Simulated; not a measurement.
# TaTl$_{3}$S$_{4}$, a database entry at a rescaled volume

```
CELL_PARAMETERS angstrom
-3.86728 3.86728 3.86728
3.86728 -3.86728 3.86728
3.86728 3.86728 -3.86728
ATOMIC_POSITIONS crystal
S 0.36000 0.36000 0.36000
S 0.64000 0.00000 0.00000
S 0.00000 0.00000 0.64000
S 0.00000 0.64000 0.00000
Tl 0.00000 0.50000 0.50000
Tl 0.50000 0.00000 0.50000
Tl 0.50000 0.50000 0.00000
Ta 0.00000 0.00000 0.00000
```

Single point with r2SCAN, no spin polarisation. Cutoff 500 eV, PAW datasets, 5×5×5 Γ-centred k mesh, fermi-dirac filling (width 0.1 eV).

**Question.** Is there a gap, and of what kind?

**Answer.** The gap is 2.52 eV, direct at the points sampled.

**Question.** Give the Bader charges.

**Answer.** Bader charges in e: Ta +2.04, Tl +0.62, S -0.97. In the mean Ta gives up most and S takes most.

**Question.** Which atom feels the largest force, and which way?

**Answer.** The largest is on S1 (and as large on other atoms): 2.22 eV/Å, components (-1.28, -1.28, -1.28). It makes 0° with the line to a nearest neighbour, Ta8 at 2.41 Å, pointing towards it.

**Question.** Describe some of the short contacts.

**Answer.** S–Ta at 2.41 Å: least valence density 0.63 e/Å³ and ELF 0.41 there. Tl–S at 3.16 Å: least valence density 0.14 e/Å³ and ELF 0.14 there, a closed-shell (ionic or weak) contact. Both are smooth PAW fields, read partly inside the augmentation spheres.

**Question.** What does the stress say?

**Answer.** The pressure is -4.3 GPa (compression positive), so with the atoms held at these fractions the cell would first shrink; the forces are large, so a full relaxation may end otherwise.

Origin: a database entry at a rescaled volume. Caveats: no spin-orbit coupling, which can shift this gap by tenths of an eV; forces this large suggest misplaced atoms in the database entry; atoms or cell far from equilibrium.

Time and hardware: the run behind this (8 atoms in its input) took 72 s on one thread (processor not recorded). The program was a development build.
